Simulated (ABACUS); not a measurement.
Ag2Au3 in ABACUS: the effect of functional

Slab: Ag2Au3, a slab with vacuum.

```xyz
5
Lattice="2.9352 0.0000 0.0000 -1.4676 2.5419 0.0000 0.0000 0.0000 24.3938" Properties=species:S:1:pos:R:3 pbc="T T T"
Au    1.4676    0.8473    7.5000
Au    1.4676    0.8473   12.1969
Au    1.4676    0.8473   16.8938
Ag    0.0000    0.0000    9.8485
Ag    0.0000    0.0000   14.5454
```

Alike in all runs:

| Property | Result |
| --- | --- |
| Program | ABACUS 3.10.1 |
| Task | single point |
| Potentials or basis | SG15 ONCV 1.2 PBE |
| Cutoff | 1361 eV |
| Density cutoff | 5442 eV |
| Basis | DZP LCAO (the cutoffs set its grid) |
| k mesh | 10 × 10 × 1 |
| Occupations | fermi-dirac, width 0.05 eV |
| Spin | no spin polarisation |

| functional | largest force (eV/Å) |
| --- | --- |
| LDA | 0.30 |
| PBE | 0.29 |
| PBEsol | 0.11 |
| SOGGA | 0.17 |
| BLYP | ? |
| TPSS | 0.10 |

What does the run with functional BLYP give?

Largest force 0.70 eV/Å.

Caveats: the atomic orbitals were generated for these runs and aren't a published set; the potentials were made for another functional, which shifts forces and pressure (some runs); confined orbitals describe the vacuum poorly, which shifts work functions (some runs).

Wall-clock times with 5 atoms in the input: BLYP single point, 60 s; PBEsol single point, 75 s; PBE single point, 79 s; LDA single point, 83 s; SOGGA single point, 84 s; TPSS single point, 4.3 min. They ran on 4 MPI ranks of Intel Xeon Platinum 8259CL (Skylake/Cascade Lake). The times give a sense of scale, and aren't a controlled comparison. The hosts were shared with other jobs.
